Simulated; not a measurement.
# Hf3N2: relaxation and set-up runs

The task: find the equilibrium structure of Hf3N2, then run the references that a scan would need.

Method: DFT PBEsol, scalar-relativistic, plane waves, PAW.

### Step 1. The structure to begin with

The structure is trigonal, space group R-3m (No. 166). Conventional cell: a = 3.199 Å, b = 3.199 Å, c = 23.265 Å, α = 90.00°, β = 90.00°, γ = 120.00°. Hf (site symmetry 3m) has 3 N at 2.29 Å in its first shell of neighbours. Hf (site symmetry -3m) is surrounded by 6 N at 2.24 Å. N (site symmetry 3m) is surrounded by 6 Hf at 2.24 to 2.29 Å.

Coordinates:

```cif
data_structure
_symmetry_space_group_name_H-M 'P 1'
_symmetry_Int_Tables_number 1
_cell_length_a 7.9717
_cell_length_b 7.9717
_cell_length_c 7.9717
_cell_angle_alpha 23.148
_cell_angle_beta 23.148
_cell_angle_gamma 23.148
_cell_volume 68.72
loop_
_atom_site_label
_atom_site_type_symbol
_atom_site_fract_x
_atom_site_fract_y
_atom_site_fract_z
_atom_site_occupancy
Hf1 Hf 0.77942 0.77942 0.77942 1
Hf2 Hf 0.22058 0.22058 0.22058 1
Hf3 Hf 0.00000 0.00000 0.00000 1
N1 N 0.61192 0.61192 0.61192 1
N2 N 0.38808 0.38808 0.38808 1
```

The structure comes from the Materials Project (structure only).

### Step 2. Quick check of gap, pressure and forces

File input.yaml:

```yaml
crystal:
  lattice:
    - [1.5994260774, 0.9234290764, 7.7548432223]
    - [-1.5994260774, 0.9234290764, 7.7548432223]
    - [0.0, -1.8468581527, 7.7548432223]
  atoms:
    - { symbol: Hf, position: [0.77941866, 0.77941866, 0.77941866] }
    - { symbol: Hf, position: [0.22058134, 0.22058134, 0.22058134] }
    - { symbol: Hf, position: [0.0, 0.0, 0.0] }
    - { symbol: "N", position: [0.61191553, 0.61191553, 0.61191553] }
    - { symbol: "N", position: [0.38808447, 0.38808447, 0.38808447] }
basis:
  ecutwfc: 520.0
kpoints:
  mp_grid: { grid: [6, 6, 6] }
hamiltonian:
  xc: pbesol
  pseudopotentials: { kind: paw, paw: { folder: soft_1 } }
scf:
  occupations: { method: gaussian, width: 0.1 }
output:
  forces: true
  stress: true
  eigenvalues: true
```

On the command line:

```console
> dft run input.yaml --threads 2 --pin off --max-ram 4096MiB --backend cpu --events-out ev --progress --plain --runs-dir out
```

What it wrote (excerpt; [...] marks lines left out):

```text
Warning: <dir> the record states the generating functional pbe (its physics header spells it `PBE`), which answers neither for hamiltonian.xc's functional nor for the pbesol family's — results may be inconsistent (PPs are generated against a specific XC)
[...]
Warning: RAYON_NUM_THREADS=2 ignored (pool sized by the plan → 2); use --threads N
[...]
Pseudopotentials: kind: paw
Pseudopotential: Hf, paw, valence charge 26, recommended cutoff 420 eV (normal), <dir>
Pseudopotential: N, paw, valence charge 5, recommended cutoff 420 eV (normal), <dir>
Functional definition: PBEsol
[...]
Crystal: 5 atoms, lattice volume = 68.721 Å³
Basis set: ecut = 520 eV, 1817 PW (Γ), FFT grids on a1−a3, a2−a3, a3, exchange–correlation on 48×48×120 points (8 copies of the dense FFT grid, shifted against one another)
Bands: 53, of which v1, the nominal top of the filled ones, is band 44 counted from 1 (43 counted from 0)
Symmetry: 12 space group operations
Space group: R-3m (ITA 166), of the structure as read, at distance tolerance 4.1e-5 Å
k-points: 32 of 216
[...]
SCF iter   1: F=—  HF=-47566.808409 eV  |F-HF|=—  |Δ(HF+E_count)|=         —  Δρ=8.92e-2  dr2=4.23e1  ethr=3.10e-3  ⟨swp⟩=5.1  Hψ=5178  notcnv=0  defer=9
[...]
SCF iter  11: F=-47561.219298 eV  HF=-47561.219298 eV  |F-HF|=9.85e-9  |Δ(HF+E_count)|=   3.15e-8  Δρ=3.15e-6  dr2=7.22e-9  ethr=1.09e-10  ⟨swp⟩=5.3  Hψ=6360  notcnv=0
[...]
SCF converged after 11 iterations
Free energy (F): -47561.219298 eV
[...]
E sigma→0 (E₀):  -47561.215140 eV
Entropy (-TS):   -0.008314 eV (-1.663 meV/atom)
Fermi energy:    20.125177 eV
[...]
--- Forces (eV/Å), atoms counted from 1 ---
  atom   1  Hf     0.00000000    -0.00000000    -0.26804422
  atom   2  Hf     0.00000000     0.00000000     0.26804422
  atom   3  Hf     0.00000000     0.00000000     0.00000000
  atom   4  N      0.00000000    -0.00000000    -0.25785274
  atom   5  N      0.00000000     0.00000000     0.25785274
[...]
--- Stress (GPa, compression-positive) ---
       -2.099165       0.000000      -0.000000
        0.000000      -2.099165      -0.000000
       -0.000000      -0.000000      -2.891222
  P = ⅓ Tr σ = -2.3632 GPa (-23.632 kbar)
--- Band table (eV; the first three rows and the last of 32) ---
[...]
```

Wall time 12 s (2 threads of Arm Neoverse N1, shared host); peak memory 0.44 GiB.

Read-out: pressure -2.4 GPa, largest force 0.27 eV/Å, gap on this mesh none (metal). The gap decides the next run's mesh: 15×15×15 points.

### Step 3. Full relaxation

input.yaml: that of step 2 with these lines changed.

```diff
@@ -14,3 +14,3 @@
 kpoints:
-  mp_grid: { grid: [6, 6, 6] }
+  mp_grid: { grid: [15, 15, 15] }
 hamiltonian:
@@ -24 +24,10 @@
   eigenvalues: true
+  write_density: true
+  write_potential: true
+  elf: true
+  volumetric_format: npy
+relax:
+  adjacent_minimum: "off"
+  f_tol: 0.005
+  max_steps: 80
+  cell: { stress_tol: 0.05 }
```

On the command line:

```console
> dft run input.yaml --threads 2 --pin off --max-ram 4096MiB --backend cpu --events-out ev --progress --plain --runs-dir out
```

What it wrote:

```text
Warning: <dir> the record states the generating functional pbe (its physics header spells it `PBE`), which answers neither for hamiltonian.xc's functional nor for the pbesol family's — results may be inconsistent (PPs are generated against a specific XC)
Warning: <dir> the record states the generating functional pbe (its physics header spells it `PBE`), which answers neither for hamiltonian.xc's functional nor for the pbesol family's — results may be inconsistent (PPs are generated against a specific XC)
Warning: RAYON_NUM_THREADS=2 ignored (pool sized by the plan → 2); use --threads N
basis.fft_grid_basis auto: the FFT boxes are laid along the combinations [[1, -1, 0], [0, 1, 0], [0, -1, 1]] of the cell's own vectors, 3.199, 7.972 and 3.199 Å long. The dense box has 24×60×24 points. Along the cell's own vectors, as sized, it would have 60×60×60, 6.25 times as many. Of the 12 symmetry operations that the crystal satisfies within crystal.symmetry.tolerance (time reversal apart; of a slab, those that keep its plane) the dense box along the cell's own vectors carries 12, and the one as laid loses 8 of those. basis.fft_grid_basis: typed keeps the cell's own vectors: state it where this run's energies or levels are differenced outside the engine with another run's, or held beside a run that keeps those vectors. Those combinations have planes normal to reciprocal vector 3, as the cell's own vectors have. Each planar average written beside output.write_density, output.write_potential has a row for each plane of the box: 24. The volumetric files lie along those combinations, not along the cell's own vectors: a cube or XSF file states them, and fields.json those of NumPy files.
Engine: dft, aarch64-unknown-linux-gnu
[... 4 set-up lines as earlier in the session ...]
  exchange = pbesol_x
  correlation = pbesol_c
Crystal: 5 atoms, lattice volume = 68.721 Å³
Basis set: ecut = 520 eV, 1817 PW (Γ), FFT grids on a1−a2, a2, −a2+a3, exchange–correlation on 48×120×48 points (8 copies of the dense FFT grid, shifted against one another)
Bands: 53, of which v1, the nominal top of the filled ones, is band 44 counted from 1 (43 counted from 0)
[... 2 set-up lines as earlier in the session ...]
k-points: 344 of 3375
Non-local potential: Hf, projectors of the file, l = 0: 3, l = 1: 2, l = 2: 2, l = 3: 3
Non-local potential: N, projectors of the file, l = 0: 2, l = 1: 2, l = 2: 1
PAW form: soft (Blöchl's): semilocal exchange-correlation on the pseudo side does not see the compensation charge
PAW frozen core: Hf, regenerated for the run's functional, and the local potential with it (the file was generated under x = pbe(κ = 0.804, μ = 0.2195149727645171), c = pbe(β = 0.06672455060314922))
PAW frozen core: N, regenerated for the run's functional, and the local potential with it (the file was generated under x = pbe(κ = 0.804, μ = 0.2195149727645171), c = pbe(β = 0.06672455060314922))
PAW one-centre angular grid: Hf, 590 points (default); XC on 64 Gauss nodes
PAW one-centre angular grid: N, 110 points (default); XC on 64 Gauss nodes
Initial density: superposition of atomic densities (chi_scale 0.1, normalization cell, long waves kept (reshape's long-wave potential 0.98 eV rms))
Initial wavefunctions: pseudopotential atomic-orbital guess
Functional: x = pbesol(κ = 0.804, μ = 0.12345679012345678), c = pbesol(β = 0.046)
SCF iter   1: F=—  HF=-47566.799377 eV  |F-HF|=—  |Δ(HF+E_count)|=         —  Δρ=8.92e-2  dr2=4.24e1  ethr=3.10e-3  ⟨swp⟩=5.0  Hψ=55730  notcnv=0  defer=110
preconditioner: auto → Kerker (q_TF=auto, 2.843 Å⁻¹)  [metal: Δε(μ)=0.013 eV  Ē_g=17.436 eV  σ=0.100 eV  W_gap=0.08  n_scr=30 (ndim 8)  ℏωp=40.6 eV  f_vac=0.000  D(μ)=0.89/eV (n_scr^D=2)]
SCF iter   2: F=—  HF=-47564.145014 eV  |F-HF|=—  |Δ(HF+E_count)|=    2.65e0  Δρ=5.33e-2  dr2=2.02e1  ethr=3.10e-3  ⟨swp⟩=3.0  Hψ=25752  notcnv=0  defer=984
SCF iter   3: F=—  HF=-47562.029476 eV  |F-HF|=—  |Δ(HF+E_count)|=    2.12e0  Δρ=3.67e-2  dr2=3.88e0  ethr=3.10e-3  ⟨swp⟩=3.5  Hψ=37634  notcnv=0  defer=1179
SCF iter   4: F=—  HF=-47561.272893 eV  |F-HF|=—  |Δ(HF+E_count)|=   7.57e-1  Δρ=1.67e-2  dr2=2.24e-1  ethr=3.10e-3  ⟨swp⟩=3.2  Hψ=34185  notcnv=0  defer=1192
SCF iter   5: F=—  HF=-47561.237926 eV  |F-HF|=—  |Δ(HF+E_count)|=   3.50e-2  Δρ=7.79e-3  dr2=5.83e-2  ethr=2.55e-4  ⟨swp⟩=2.3  Hψ=32797  notcnv=0  defer=1176
SCF iter   6: F=—  HF=-47561.210594 eV  |F-HF|=—  |Δ(HF+E_count)|=   2.73e-2  Δρ=3.79e-3  dr2=1.42e-2  ethr=6.62e-5  ⟨swp⟩=2.0  Hψ=34063  notcnv=0  defer=1176
SCF iter   7: F=—  HF=-47561.208938 eV  |F-HF|=—  |Δ(HF+E_count)|=   1.66e-3  Δρ=1.79e-3  dr2=4.56e-3  ethr=1.61e-5  ⟨swp⟩=2.0  Hψ=32251  notcnv=0  defer=1176
SCF iter   8: F=—  HF=-47561.208298 eV  |F-HF|=—  |Δ(HF+E_count)|=   6.40e-4  Δρ=6.51e-4  dr2=3.49e-4  ethr=5.19e-6  ⟨swp⟩=2.0  Hψ=27529  notcnv=0  defer=1169
SCF iter   9: F=—  HF=-47561.208127 eV  |F-HF|=—  |Δ(HF+E_count)|=   1.71e-4  Δρ=3.37e-4  dr2=3.06e-4  ethr=3.97e-7  ⟨swp⟩=2.0  Hψ=32278  notcnv=0  defer=1169
SCF iter  10: F=—  HF=-47561.208063 eV  |F-HF|=—  |Δ(HF+E_count)|=   6.39e-5  Δρ=1.20e-4  dr2=3.23e-5  ethr=3.48e-7  ⟨swp⟩=2.0  Hψ=25089  notcnv=0  defer=1162
SCF iter  11: F=—  HF=-47561.208054 eV  |F-HF|=—  |Δ(HF+E_count)|=   9.62e-6  Δρ=5.16e-5  dr2=4.08e-6  ethr=3.68e-8  ⟨swp⟩=2.7  Hψ=32437  notcnv=0  defer=1160
SCF iter  12: F=—  HF=-47561.208053 eV  |F-HF|=—  |Δ(HF+E_count)|=   4.78e-7  Δρ=1.74e-5  dr2=3.45e-7  ethr=4.64e-9  ⟨swp⟩=2.0  Hψ=19987  notcnv=0  defer=1160
SCF iter  13: F=-47561.208053 eV  HF=-47561.208053 eV  |F-HF|=1.02e-8  |Δ(HF+E_count)|=   5.69e-8  Δρ=7.66e-6  dr2=2.45e-8  ethr=1.14e-10  ⟨swp⟩=16.1  Hψ=149335  notcnv=0
SCF 1 converged in 13 iterations: F = -47561.208053 eV  dr2 = 2.45e-8
relax step   1: F+E_penalty+E_count = -47561.20805310 eV  Δ(F+E_penalty+E_count) = +0.000e0 eV  max|allowed force component| = 2.341e-1 eV/Å  Δτ_max = 0.0000 Å  P = -2.194 GPa  Ω = 68.721 Å³  (13 SCF iters, dr2 threshold 1.00e-7 eV, accepted)
[... from here on, the SCF cycles and remarks between the steps are left out ...]
relax step   2: F+E_penalty+E_count = -47561.19307991 eV  Δ(F+E_penalty+E_count) = +1.497e-2 eV  max|allowed force component| = 5.007e-1 eV/Å  Δτ_max = 0.0247 Å  P = +2.928 GPa  Ω = 67.038 Å³  energy of the carried Pulay correction = +1.684e-4 eV  (9 SCF iters, dr2 threshold 5.00e-7 eV, rejected (line search))
relax step   3: F+E_penalty+E_count = -47561.21831683 eV  Δ(F+E_penalty+E_count) = -1.026e-2 eV  max|allowed force component| = 1.241e-1 eV/Å  Δτ_max = 0.0107 Å  P = -0.034 GPa  Ω = 68.051 Å³  energy of the carried Pulay correction = +6.654e-5 eV  (13 SCF iters, accepted)
relax step   4: F+E_penalty+E_count = -47561.21986451 eV  Δ(F+E_penalty+E_count) = -1.548e-3 eV  max|allowed force component| = 3.654e-2 eV/Å  Δτ_max = 0.0063 Å  P = +0.171 GPa  Ω = 68.001 Å³  energy of the carried Pulay correction = +7.158e-5 eV  (7 SCF iters, dr2 threshold 5.00e-7 eV, accepted)
relax step   5: F+E_penalty+E_count = -47561.21990793 eV  Δ(F+E_penalty+E_count) = -4.342e-5 eV  max|allowed force component| = 3.144e-3 eV/Å  Δτ_max = 0.0028 Å  P = -0.296 GPa  Ω = 68.154 Å³  energy of the carried Pulay correction = +5.631e-5 eV  (8 SCF iters, dr2 threshold 1.36e-7 eV, accepted)
relax step   6: F+E_penalty+E_count = -47561.22000400 eV  Δ(F+E_penalty+E_count) = -9.607e-5 eV  max|allowed force component| = 1.049e-3 eV/Å  Δτ_max = 0.0006 Å  P = +0.000 GPa  Ω = 68.062 Å³  energy of the carried Pulay correction = +6.543e-5 eV  (5 SCF iters, dr2 threshold 2.60e-7 eV, accepted)
relax step   7: F+E_penalty+E_count = -47561.21993788 eV  Δ(F+E_penalty+E_count) = +6.612e-5 eV  max|allowed force component| = 3.256e-4 eV/Å  Δτ_max = 0.0000 Å  P = +0.000 GPa  Ω = 68.062 Å³  stress off target by 8.47e-4 GPa  SCF on the basis re-selected at this cell (its energy is not comparable with the rows above)  (8 SCF iters)
basis re-selected at this cell: Δ(F+E_penalty+E_count) = +6.612e-5 eV, ΔP = +0.000 GPa vs the last step (what re-selecting the basis moved, of the pressure what is left beyond the Pulay correction that the steps carried, after the strain that the cell walked since its last selection, with what the two solves' SCF thresholds leave and, on support functions, any second-order correction that the steps lacked; it is no measure of the basis error at this ecutwfc). This SCF's stress stands 8.47e-4 GPa from its target on what of the cell is left free (relax.cell.stress_tol is 5.00e-2 GPa) and its largest allowed force component is 3.26e-4 eV/Å (relax.f_tol is 5.00e-3 eV/Å): within both
SCF converged after 8 iterations
Free energy (F): -47561.219938 eV
Harris-Foulkes:  -47561.219938 eV  (|F-HF|=7.28e-12)
Internal energy: -47561.212010 eV  (E = F + TS)
E sigma→0 (E₀):  -47561.215974 eV
Entropy (-TS):   -0.007927 eV (-1.585 meV/atom)
Fermi energy:    20.302323 eV
--- Per-component energies (eV) ---
  E_band       = 235.376583
  E_kinetic    = 1485.457272
  E_local      = -18294.112883  (includes V_loc(G=0)·N_el)
  E_nonlocal   = 272.736941
  E_hartree    = 8961.412087
  E_xc         = -914.070243
  E_vxc        = -917.365965  (∫ρ·V_xc dr)
  E_paw        = -22979.106035  (= ΣΔE_a)
  E_vpaw       = -234.163067  (= ΣTr[D̂ρ^β])
  E_aug_tail   = 0.000151  (compensation charges beyond the density's cutoff)
  E_ewald      = -16097.338667
  E_core_change = 3.809366  (= ΣΔE_core)
  E_smearing   = -0.007927  (= −TS)
  E_closure    = 0.000000  (closes the sum)
  Σ components = -47561.219938   (vs F -47561.219938, Δ=0.00e0)
--- Forces (eV/Å), atoms counted from 1 ---
  atom   1  Hf     0.00000000     0.00000000     0.00019039
  atom   2  Hf    -0.00000000    -0.00000000    -0.00019039
  atom   3  Hf     0.00000000     0.00000000     0.00000000
  atom   4  N     -0.00000000     0.00000000     0.00032559
  atom   5  N      0.00000000    -0.00000000    -0.00032559
  max |Σ_I F_I| component: 5.20e-18 eV/Å
--- Stress (GPa, compression-positive) ---
        0.000847       0.000000       0.000000
        0.000000       0.000847      -0.000000
        0.000000      -0.000000      -0.000828
  P = ⅓ Tr σ = 0.0003 GPa (0.003 kbar)
--- Band table (eV; the first three rows and the last of 344) ---
  k-point 0: bands = ["-42.1348", "-41.3294", "-41.2935", "-11.1346", "-10.5981", "-10.5981", "-10.3547", "-9.7993", "-9.7384", "-9.7384", "-9.6721", "-9.6721", "3.7477", "5.2050", "7.9500", "7.9500", "7.9523", "8.0017", "8.0062", "8.0062", "8.0323", "8.7429", "8.7536", "8.7536", "8.7609", "8.7610", "8.7610", "8.7731", "8.7834", "8.7989", "8.7989", "8.8096", "8.8096", "8.8384", "8.8403", "12.3938", "14.9564", "14.9564", "15.1625", "16.7134", "16.7134", "17.3252", "20.7396", "20.8340", "21.0517", "21.0517", "22.2090", "22.2090", "22.4455", "22.4455", "23.1393", "24.0542", "24.6365"]
[... 3 lines left out ...]
--- Relaxed structure (6 steps of the walk, 5 accepted, 1 SCFs on fresh bases) ---
  F+E_penalty+E_count = -47561.21993788 eV   max|allowed force component| = 3.256e-4 eV/Å   (the final SCF, on the basis selected at the relaxed cell)
  cell:  # Å, volume = 68.0623 Å³
    - [1.5969100750012248, 0.9219764616901417, 7.704688449681061]
    - [-1.5969100750012248, 0.9219764616901417, 7.704688449681061]
    - [5.092008771361246e-34, -1.8439529233306065, 7.704688449687006]
  atoms:
    - { symbol: Hf, position: [0.7789586856416806, 0.7789586856416806, 0.7789586856416807] }
    - { symbol: Hf, position: [0.2210413143583195, 0.2210413143583195, 0.22104131435831956] }
    - { symbol: Hf, position: [2.2369549276703377e-20, 2.2369549276703302e-20, 2.2369549277992357e-20] }
    - { symbol: N, position: [0.6111219959191173, 0.6111219959191173, 0.6111219959191174] }
    - { symbol: N, position: [0.38887800408088263, 0.38887800408088263, 0.38887800408088274] }
```

Wall time 15 min (2 threads of Arm Neoverse N1, shared host); peak memory 1.3 GiB.

The steps of the relaxation:

```csv
step,E - E(step 1) (eV/cell),largest force component (eV/Å),pressure (GPa),volume (Å³)
1,0.0000,0.2341,-2.19,68.72
2,0.0150,0.5007,2.93,67.04
3,-0.0103,0.1241,-0.03,68.05
4,-0.0118,0.0365,0.17,68.00
5,-0.0119,0.0031,-0.30,68.15
6,-0.0120,0.0010,0.00,68.06
7,-0.0119,0.0003,0.00,68.06
```

Step 1 is the start. Step 7 repeats the geometry before it on a plane-wave basis chosen anew for that cell, so its energy need not be comparable with the rows above. Step 2 was tried and not accepted.

Lengths and angles in the start's conventional setting:

|  | before | after | change |
| --- | --- | --- | --- |
| a (Å) | 3.199 | 3.194 | -0.2 % |
| b (Å) | 3.199 | 3.194 | -0.2 % |
| c (Å) | 23.265 | 23.114 | -0.6 % |
| volume (Å³/atom) | 13.74 | 13.61 | -1.0 % |
| shortest distance (Å) | 2.244 | 2.247 | +0.2 % |
| space group (0.01 Å) | R-3m | R-3m | same |

The run keeps the 12 symmetry operations of the start, so it could not have lowered the symmetry.

Axes a, b and c in the maps are those of this run's conventional cell (a, b, c = 3.194, 3.194, 23.114 Å).

Density in a lattice plane of the grid's cell (edges 3.19 and 23.11 Å, at 0.000 of the third edge), which holds Hf and N.

Ten even steps from ' ' (0.13 e/Å³) to '@' (59.62 e/Å³):
```
            
            
            
::          
            
            
            
            
            
            
            
            
            
            
            
::          
            
            
            
@@..      ..
```
Columns run along the first of these edges and rows up along the second, over one cell in 6 and 20 even steps from the bottom left corner. Atoms in the plane (fractional): Hf at (0.00, 0.78), Hf at (0.00, 0.22), Hf at (0.00, 0.00), N at (0.00, 0.61), N at (0.00, 0.39).

ELF in the same plane.

Values, 12 rows by 6 columns:
```
0.35 0.21 0.16 0.19 0.16 0.21
0.26 0.28 0.37 0.41 0.37 0.28
0.74 0.45 0.16 0.43 0.16 0.45
0.38 0.18 0.17 0.34 0.17 0.18
0.80 0.70 0.17 0.11 0.17 0.70
0.65 0.57 0.39 0.29 0.39 0.57
0.80 0.70 0.17 0.11 0.17 0.70
0.38 0.18 0.17 0.34 0.17 0.18
0.74 0.45 0.16 0.43 0.16 0.45
0.26 0.28 0.37 0.41 0.37 0.28
0.35 0.21 0.16 0.19 0.16 0.21
0.84 0.80 0.20 0.16 0.20 0.80
```
Columns run along the first of these edges and rows up along the second, over one cell in 6 and 12 even steps from the bottom left corner. Atoms in the plane (fractional): Hf at (0.00, 0.78), Hf at (0.00, 0.22), Hf at (0.00, 0.00), N at (0.00, 0.61), N at (0.00, 0.39).

Both are smooth fields of the valence electrons: close to the nuclei they are not physical.

The highest ELF values outside the cores: 0.83 between the atoms, 1.9 Å from Hf; 0.82 in the shell around N, 0.7 Å from N.

(Continued in part 2 of 2.)
